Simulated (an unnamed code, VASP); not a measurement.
**SiO2: VASP beside the unnamed code**

```
CELL_PARAMETERS angstrom
4.91497 0.00000 0.00000
-2.45748 4.25649 0.00000
0.00000 0.00000 5.43130
ATOMIC_POSITIONS crystal
Si 0.47258 0.00540 0.33255
Si 0.99837 0.47103 0.66430
Si 0.52779 0.53689 0.00276
O 0.85753 0.60656 0.88538
O 0.73066 0.14649 0.54703
O 0.40259 0.26428 0.21508
O 0.14973 0.72301 0.44494
O 0.58375 0.85276 0.12073
O 0.26534 0.40471 0.78643
```

Change from the starting cell: atoms moved at random, drawn with an rms of 0.05 Å.

Alike in both runs: task single point; functional PBE; k mesh 6 × 6 × 5; occupations fermi-dirac, width 0.05 eV; no spin polarisation.

```csv
,VASP,unnamed code
version,VASP 6.6.1,unnamed code
potentials or method,"VASP PAW PBE potentials, release 64 (Si, O)",unnamed-code PAW
plane-wave cutoff (eV),520,420
valence electrons in the cell,48,48
```

The unnamed code gave:

```
gap on the k mesh at the Fermi level (eV)       : 5.83
least direct gap on the mesh (eV)               : 6.13
pressure (GPa)                                  : 4.9
largest component of the traceless stress (GPa) : 2.08
rms of the force components (eV/Å)              : 0.698
```

Problem. Which values does VASP return?

Solution. gap on the k mesh at the Fermi level (eV): 5.83; least direct gap on the mesh (eV): 6.14; pressure (GPa): 5.1; largest component of the traceless stress (GPa): 2.08; rms of the force components (eV/Å): 0.704.

Atom by atom the forces differ by 0.010 eV/Å (rms over components). With one functional, cell and mesh, what is left measures potentials, basis and numerics.

Caveats: an odd mesh through Γ misses points on the zone boundary, where band edges often lie (VASP); odd divisions of the mesh miss points on the zone boundary, where band edges often lie, so the gap on the mesh can be too wide (unnamed code); the pressure holds a Pulay correction of +0.6 GPa for the finite cutoff (unnamed code).

Time and hardware:

|  | VASP | unnamed code |
| --- | --- | --- |
| wall time | not given | 8 s |
| run on | 1 core | 4 threads |
| processor | Intel Xeon Platinum 8488C (Sapphire Rapids) | Arm Neoverse V1 |
| launch command | `mpirun -np 1 vasp_std > vasp.out` | `dft run input.yaml --threads 4 --pin off --max-ram 11264MiB --backend cpu --events-out ev --progress --plain --runs-dir out` |

Each time is that of a single run on a host shared with other jobs, which can slow it. A run may also have computed things that aren't shown. The unnamed code was a development build.
